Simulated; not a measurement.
InRh: stiffness from a series of strains

```yaml
crystal:
  lattice:
    - [3.19600, 0.00000, 0.00000]
    - [0.00000, 3.19600, 0.00000]
    - [0.00000, 0.00000, 3.19600]
  atoms:
    - { symbol: In, position: [0.50000, 0.50000, 0.50000] }
    - { symbol: Rh, position: [0.00000, 0.00000, 0.00000] }
```

Atoms are numbered in the order listed.

The cell is COD entry 1539275, as deposited and not checked against the literature; nothing was relaxed.

Spin–orbit coupling is left out, though it moves levels of the heavy atoms by tenths of an eV or more.

These are results of DFT, PBEsol, all-electron LAPW, scalar-relativistic, not measurements.

Settings: a Γ-centred 10×10×10 k mesh, Fermi–Dirac smearing of 0.03 eV, basis error target 1 meV/atom, no spin polarisation.

The strain is applied along the Cartesian axes of the cell as listed (γ is the engineering shear, twice εxy = εyz = εzx). Fractional coordinates are held (clamped ions).

σ is the change of stress from the unstrained cell, whose pressure is -1.07 GPa (positive in compression); in σ tension is positive, so slopes are stress–strain coefficients at that pressure. In a metal the k mesh adds noise.

Only quantities that a quadratic follows smoothly over the whole series are listed; rougher ones are left out.

| γ | σxy (GPa) |
| --- | --- |
| -0.0200 | -1.84 |
| -0.0100 | -0.83 |
| 0.0000 | 0.00 |
| 0.0200 | 1.40 |

(1) Fit the series and read off the stiffness at zero strain.

(2) One run, at γ = 0.0100, is withheld. Predict its row.

Results:

(1) Least-squares fits y = p0 + p1 x + p2 x² to the rows give σxy (GPa): p1 = 80.7, p2 = -580. So C44 (clamped ions) = 81 GPa.

(2) The fits give 0.76; the run gave 0.69.

Time and hardware: 5 timed runs behind this (inputs of 2 atoms) needed 34 to 44 s of wall time each (median 36 s), on one thread of Arm Neoverse V1 or Intel Xeon Platinum 8259CL (Skylake/Cascade Lake). Launch command: `dft run input.yaml --threads 1 --pin off --max-ram 3072MiB --backend cpu --events-out ev --progress --plain --runs-dir out`. The hosts were shared, and the program was a development build.
